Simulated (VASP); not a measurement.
The system is TaP.

```
CELL_PARAMETERS angstrom
-1.66250 1.66250 5.70070
1.66250 -1.66250 5.70070
1.66250 1.66250 -5.70070
ATOMIC_POSITIONS crystal
Ta 0.74958 0.24958 0.50000
Ta 0.99958 0.99958 0.00000
P 0.16642 0.66642 0.50000
P 0.41642 0.41642 0.00000
```

The cell is a database's computed one.

* Program: VASP 6.6.1
* Task: relaxation of cell and atoms
* Functional: PBEsol
* Potentials or basis: VASP PAW PBE potentials, release 64 (Ta_pv, P)
* Cutoff: 600 eV
* k mesh: 16 × 16 × 16
* Occupations: methfessel-paxton, width 0.1 eV
* Spin: no spin polarisation

At the start: pressure -3.9 GPa; volume 15.76 Å³/atom.

Question: How do energy, volume and symmetry change on relaxing?

Answer: Over 8 steps the energy falls by 3.7 meV/atom and the volume is 15.47 Å³/atom (-1.8 %); space group I4_1md (No. 109, to 0.05 Å).

Step by step:
| step | energy change (eV) | largest force (eV/Å) | pressure (GPa) | volume (Å³) |
| --- | --- | --- | --- | --- |
| 1 | 0.0000 | 0.0124 | -3.85 | 63.02 |
| 2 | 0.0457 | 0.0471 | 8.88 | 59.63 |
| 3 | -0.0141 | 0.0222 | 0.01 | 61.89 |
| 4 | -0.0141 | 0.0224 | 0.06 | 61.87 |
| 5 | -0.0149 | 0.0286 | 0.05 | 61.85 |
| 6 | -0.0149 | 0.0295 | 0.04 | 61.85 |
| 7 | -0.0149 | 0.0302 | 0.04 | 61.84 |
| 8 | -0.0150 | 0.0093 | -0.07 | 61.87 |

Final structure:
```xyz
4
Lattice="-1.6561 1.6561 5.6397 1.6561 -1.6561 5.6397 1.6561 1.6561 -5.6397" Properties=species:S:1:pos:R:3 pbc="T T T"
Ta    0.0000    1.6561    2.8122
Ta    1.6561    1.6561    5.6321
P     1.6561    0.0000    1.8801
P     0.0000    0.0000    4.6999
```

Caveat: the PAW data sets were made with another functional, which shifts forces and pressure a little.

The PBEsol cell relaxation behind this (4 atoms in its input) took 1.7 h (wall time) on 2 MPI ranks of Intel Xeon Platinum 8175M (Skylake/Cascade Lake). The command was `mpirun -np 2 vasp_std > vasp.out`. The host was shared with other jobs.
